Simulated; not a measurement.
A relaxation computed with an electronic-structure code, from input to last step.

```yaml
crystal:
  lattice:
    - [0.0, 4.0616751068, 4.0616751068]
    - [4.0616751068, 0.0, 4.0616751068]
    - [4.0616751068, 4.0616751068, 0.0]
  atoms:
    - { symbol: Co, position: [0.25, 0.25, 0.25], spin: 2.52 }
    - { symbol: Co, position: [0.0, 0.0, 0.0], spin: 2.52 }
    - { symbol: Ni, position: [0.625, 0.125, 0.625], spin: -0.94 }
    - { symbol: Ni, position: [0.625, 0.625, 0.125], spin: -0.94 }
    - { symbol: Ni, position: [0.125, 0.625, 0.625], spin: -0.94 }
    - { symbol: Ni, position: [0.625, 0.625, 0.625], spin: -0.94 }
    - { symbol: O, position: [0.85510122, 0.38163293, 0.38163293] }
    - { symbol: O, position: [0.38163293, 0.38163293, 0.38163293] }
    - { symbol: O, position: [0.86836707, 0.39489878, 0.86836707] }
    - { symbol: O, position: [0.86836707, 0.86836707, 0.39489878] }
    - { symbol: O, position: [0.38163293, 0.38163293, 0.85510122] }
    - { symbol: O, position: [0.38163293, 0.85510122, 0.38163293] }
    - { symbol: O, position: [0.39489878, 0.86836707, 0.86836707] }
    - { symbol: O, position: [0.86836707, 0.86836707, 0.86836707] }
basis:
  ecutwfc: 420
kpoints:
  mp_grid: { grid: [8, 8, 8] }
hamiltonian:
  xc: pbe
scf:
  occupations: { method: gaussian, width: 0.1 }
output:
  forces: true
  stress: true
  eigenvalues: true
  populations: true
magnetization:
  spin_polarized: true
relax:
  adjacent_minimum: "off"
  f_tol: 0.005
  max_steps: 80
  cell: { stress_tol: 0.05 }
```

```bash
dft run input.yaml --threads 4 --pin off --max-ram 9216MiB --backend cpu --events-out ev --progress --plain --runs-dir out
```

Computed with DFT PBE, scalar-relativistic, plane waves, PAW.

Of 8 frames 7 are shown, positions in Å and forces in eV/Å; the SCF threshold varies from step to step. Steps run on the plane waves of an earlier cell, with a Pulay correction in the pressure. The basis is chosen afresh for the last frame, the zero of the energies, and at times for earlier ones too; energy and pressure step there, also at an unchanged geometry.

```xyz
14
Lattice="0.0000 4.0617 4.0617 4.0617 0.0000 4.0617 4.0617 4.0617 0.0000" Properties=species:S:1:pos:R:3:forces:R:3 pbc="T T T" step=1 free_energy_over_end_meV_per_atom=3.82 pressure_GPa=3.78
Co    2.0308    2.0308    2.0308    0.0000    0.0000    0.0000
Co    0.0000    0.0000    0.0000    0.0000    0.0000    0.0000
Ni    3.0463    5.0771    3.0463    0.0000    0.0000    0.0000
Ni    3.0463    3.0463    5.0771    0.0000    0.0000    0.0000
Ni    5.0771    3.0463    3.0463    0.0000    0.0000    0.0000
Ni    5.0771    5.0771    5.0771    0.0000    0.0000    0.0000
O     3.1001    5.0232    5.0232    0.1899   -0.1899   -0.1899
O     3.1001    3.1001    3.1001    0.1899    0.1899    0.1899
O     5.1310    7.0541    5.1310    0.1899   -0.1899    0.1899
O     5.1310    5.1310    7.0541    0.1899    0.1899   -0.1899
O     5.0232    5.0232    3.1001   -0.1899   -0.1899    0.1899
O     5.0232    3.1001    5.0232   -0.1899    0.1899   -0.1899
O     7.0541    5.1310    5.1310   -0.1899    0.1899    0.1899
O     7.0541    7.0541    7.0541   -0.1899   -0.1899   -0.1899
14
Lattice="0.0000 4.0737 4.0737 4.0737 0.0000 4.0737 4.0737 4.0737 0.0000" Properties=species:S:1:pos:R:3:forces:R:3 pbc="T T T" step=2 free_energy_over_end_meV_per_atom=1.89 pressure_GPa=1.86
Co    2.0369    2.0369    2.0369    0.0000    0.0000    0.0000
Co    0.0000    0.0000    0.0000    0.0000    0.0000    0.0000
Ni    3.0553    5.0922    3.0553    0.0000    0.0000    0.0000
Ni    3.0553    3.0553    5.0922    0.0000    0.0000    0.0000
Ni    5.0922    3.0553    3.0553    0.0000    0.0000    0.0000
Ni    5.0922    5.0922    5.0922    0.0000    0.0000    0.0000
O     3.1125    5.0350    5.0350    0.1305   -0.1305   -0.1305
O     3.1125    3.1125    3.1125    0.1305    0.1305    0.1305
O     5.1494    7.0718    5.1494    0.1305   -0.1305    0.1305
O     5.1494    5.1494    7.0718    0.1305    0.1305   -0.1305
O     5.0350    5.0350    3.1125   -0.1305   -0.1305    0.1305
O     5.0350    3.1125    5.0350   -0.1305    0.1305   -0.1305
O     7.0718    5.1494    5.1494   -0.1305    0.1305    0.1305
O     7.0718    7.0718    7.0718   -0.1305   -0.1305   -0.1305
14
Lattice="0.0000 4.0875 4.0875 4.0875 0.0000 4.0875 4.0875 4.0875 0.0000" Properties=species:S:1:pos:R:3:forces:R:3 pbc="T T T" step=3 free_energy_over_end_meV_per_atom=1.12 pressure_GPa=-0.21
Co    2.0437    2.0437    2.0437    0.0000    0.0000    0.0000
Co    0.0000    0.0000    0.0000    0.0000    0.0000    0.0000
Ni    3.0656    5.1093    3.0656    0.0000    0.0000    0.0000
Ni    3.0656    3.0656    5.1093    0.0000    0.0000    0.0000
Ni    5.1093    3.0656    3.0656    0.0000    0.0000    0.0000
Ni    5.1093    5.1093    5.1093    0.0000    0.0000    0.0000
O     3.1284    5.0465    5.0465    0.0375   -0.0375   -0.0375
O     3.1284    3.1284    3.1284    0.0375    0.0375    0.0375
O     5.1721    7.0903    5.1721    0.0375   -0.0375    0.0375
O     5.1721    5.1721    7.0903    0.0375    0.0375   -0.0375
O     5.0465    5.0465    3.1284   -0.0375   -0.0375    0.0375
O     5.0465    3.1284    5.0465   -0.0375    0.0375   -0.0375
O     7.0903    5.1721    5.1721   -0.0375    0.0375    0.0375
O     7.0903    7.0903    7.0903   -0.0375   -0.0375   -0.0375
14
Lattice="0.0000 4.0858 4.0858 4.0858 0.0000 4.0858 4.0858 4.0858 0.0000" Properties=species:S:1:pos:R:3:forces:R:3 pbc="T T T" step=4 free_energy_over_end_meV_per_atom=0.98 pressure_GPa=0.06
Co    2.0429    2.0429    2.0429    0.0000    0.0000    0.0000
Co    0.0000    0.0000    0.0000    0.0000    0.0000    0.0000
Ni    3.0644    5.1073    3.0644    0.0000    0.0000    0.0000
Ni    3.0644    3.0644    5.1073    0.0000    0.0000    0.0000
Ni    5.1073    3.0644    3.0644    0.0000    0.0000    0.0000
Ni    5.1073    5.1073    5.1073    0.0000    0.0000    0.0000
O     3.1295    5.0422    5.0422   -0.0027    0.0027    0.0027
O     3.1295    3.1295    3.1295   -0.0027   -0.0027   -0.0027
O     5.1724    7.0851    5.1724   -0.0027    0.0027   -0.0027
O     5.1724    5.1724    7.0851   -0.0027   -0.0027    0.0027
O     5.0422    5.0422    3.1295    0.0027    0.0027   -0.0027
O     5.0422    3.1295    5.0422    0.0027   -0.0027    0.0027
O     7.0851    5.1724    5.1724    0.0027   -0.0027   -0.0027
O     7.0851    7.0851    7.0851    0.0027    0.0027    0.0027
14
Lattice="0.0000 4.0862 4.0862 4.0862 0.0000 4.0862 4.0862 4.0862 0.0000" Properties=species:S:1:pos:R:3:forces:R:3 pbc="T T T" step=5 free_energy_over_end_meV_per_atom=0.99 pressure_GPa=0.00
Co    2.0431    2.0431    2.0431    0.0000    0.0000    0.0000
Co    0.0000    0.0000    0.0000    0.0000    0.0000    0.0000
Ni    3.0647    5.1078    3.0647    0.0000    0.0000    0.0000
Ni    3.0647    3.0647    5.1078    0.0000    0.0000    0.0000
Ni    5.1078    3.0647    3.0647    0.0000    0.0000    0.0000
Ni    5.1078    5.1078    5.1078    0.0000    0.0000    0.0000
O     3.1296    5.0428    5.0428    0.0000    0.0000    0.0000
O     3.1296    3.1296    3.1296    0.0000    0.0000    0.0000
O     5.1727    7.0859    5.1727    0.0000    0.0000    0.0000
O     5.1727    5.1727    7.0859    0.0000    0.0000    0.0000
O     5.0428    5.0428    3.1296    0.0000    0.0000    0.0000
O     5.0428    3.1296    5.0428    0.0000    0.0000    0.0000
O     7.0859    5.1727    5.1727    0.0000    0.0000    0.0000
O     7.0859    7.0859    7.0859    0.0000    0.0000    0.0000
14
Lattice="0.0000 4.0862 4.0862 4.0862 0.0000 4.0862 4.0862 4.0862 0.0000" Properties=species:S:1:pos:R:3:forces:R:3 pbc="T T T" step=6 free_energy_over_end_meV_per_atom=0.01 pressure_GPa=0.16
Co    2.0431    2.0431    2.0431    0.0000    0.0000    0.0000
Co    0.0000    0.0000    0.0000    0.0000    0.0000    0.0000
Ni    3.0647    5.1078    3.0647    0.0000    0.0000    0.0000
Ni    3.0647    3.0647    5.1078    0.0000    0.0000    0.0000
Ni    5.1078    3.0647    3.0647    0.0000    0.0000    0.0000
Ni    5.1078    5.1078    5.1078    0.0000    0.0000    0.0000
O     3.1296    5.0428    5.0428    0.0000    0.0000    0.0000
O     3.1296    3.1296    3.1296    0.0000    0.0000    0.0000
O     5.1727    7.0859    5.1727    0.0000    0.0000    0.0000
O     5.1727    5.1727    7.0859    0.0000    0.0000    0.0000
O     5.0428    5.0428    3.1296    0.0000    0.0000    0.0000
O     5.0428    3.1296    5.0428    0.0000    0.0000    0.0000
O     7.0859    5.1727    5.1727    0.0000    0.0000    0.0000
O     7.0859    7.0859    7.0859    0.0000    0.0000    0.0000
14
Lattice="0.0000 4.0872 4.0872 4.0872 0.0000 4.0872 4.0872 4.0872 0.0000" Properties=species:S:1:pos:R:3:forces:R:3 pbc="T T T" step=8 free_energy_over_end_meV_per_atom=0.00 pressure_GPa=0.01
Co    2.0436    2.0436    2.0436    0.0000    0.0000    0.0000
Co    0.0000    0.0000    0.0000    0.0000    0.0000    0.0000
Ni    3.0654    5.1091    3.0654    0.0000    0.0000    0.0000
Ni    3.0654    3.0654    5.1091    0.0000    0.0000    0.0000
Ni    5.1091    3.0654    3.0654    0.0000    0.0000    0.0000
Ni    5.1091    5.1091    5.1091    0.0000    0.0000    0.0000
O     3.1304    5.0440    5.0440    0.0002   -0.0002   -0.0002
O     3.1304    3.1304    3.1304    0.0002    0.0002    0.0002
O     5.1741    7.0877    5.1741    0.0002   -0.0002    0.0002
O     5.1741    5.1741    7.0877    0.0002    0.0002   -0.0002
O     5.0440    5.0440    3.1304   -0.0002   -0.0002    0.0002
O     5.0440    3.1304    5.0440   -0.0002    0.0002   -0.0002
O     7.0877    5.1741    5.1741   -0.0002    0.0002    0.0002
O     7.0877    7.0877    7.0877   -0.0002   -0.0002   -0.0002
```

It took 3.1 min on 4 threads of Arm Neoverse V1 (shared host), peak memory 1 GiB.